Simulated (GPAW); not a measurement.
Here is a GPAW 26.7.0 calculation.

Contents of run.py:

```python
import numpy as np
from ase import Atoms
from ase.dft.bandgap import bandgap
from ase.io import write
from gpaw import GPAW, PW
from gpaw.response.df import DielectricFunction

atoms = Atoms(['P', 'Al'],
              cell=[[0.0, 2.6698619393, 2.6698619393],
                    [2.6698619393, 0.0, 2.6698619393],
                    [2.6698619393, 2.6698619393, 0.0]],
              scaled_positions=[[0.75, 0.75, 0.75],
                                [0.0, 0.0, 0.0]],
              pbc=True)

calc = GPAW(mode=PW(500),
            xc='PBE',
            kpts={'size': (7, 7, 7), 'gamma': True},
            occupations={'name': 'fermi-dirac', 'width': 0.001},
            nbands=11,
            convergence={'density': 1e-06},
            maxiter=150,
            txt='gpaw.txt')
atoms.calc = calc
energy = atoms.get_potential_energy()
calc.write('gs.gpw')
write('result.traj', atoms)
print(f'Energy: {energy:.6f} eV')
print('Fermi level:', round(calc.get_fermi_level(), 4), 'eV')
print(f'Gap: {bandgap(calc)[0]:.4f} eV, direct: {bandgap(calc, direct=True)[0]:.4f} eV')

for size in [(21, 21, 21)]:
    name = 'x'.join(str(n) for n in size)
    dense = calc.fixed_density(kpts={'size': size, 'gamma': True},
                               nbands=30, convergence={'bands': 24, 'eigenstates': 1e-7},
                               update_fermi_level=True, txt=f'dense-{name}.txt')
    dense.write(f'{name}.gpw', mode='all')
    df = DielectricFunction(f'{name}.gpw', frequencies=np.array([0.0]), hilbert=False, eta=0.001,
                            ecut=80, nbands=24, intraband=False, txt=f'df-{name}.txt')
    for xc in ['RPA']:
        for direction in ['x', 'y', 'z', [0, 1, 1], [1, 0, 1], [1, 1, 0]]:
            e0, e = df.get_macroscopic_dielectric_constant(xc=xc, direction=direction)
            print(f'{name} {xc} {direction}: {e0:.4f} without, {e:.4f} with local fields')
```

Potentials or basis: GPAW PAW data sets (gpaw-data 1.2.1), pw.

Launch:

```sh
$ OMP_NUM_THREADS=1 python run.py
```

Question: Estimate the electronic dielectric tensor (diagonal).

Answer: 7.44.

Question: Estimate the band gap on the k mesh.

Answer: 1.58 eV, indirect (least direct gap 3.75 eV).

Electronic dielectric tensor:
```
7.44 0.00 0.00
0.00 7.44 0.00
0.00 0.00 7.44
```

Caveat: the long-wavelength limit can be off by a per cent or two; an odd mesh through Γ misses points on the zone boundary, where band edges often lie.

**Measured values to compare with.**

From a printed reference work, textbook, for a bulk crystal of AlP: high-frequency dielectric constant 7.56.

The gap isn't set beside the measured one, since this odd mesh misses points on the zone boundary. A measured high-frequency dielectric constant of AlP is 7.56 (a printed reference work, textbook); the calculated 7.44 misses it by -1.6 %.

Time and hardware: the GPAW run behind this (2 atoms in its input) needed 4.1 min of wall time on one thread of Intel Xeon at 2.5 GHz (Skylake/Cascade Lake). The host was shared with other jobs.
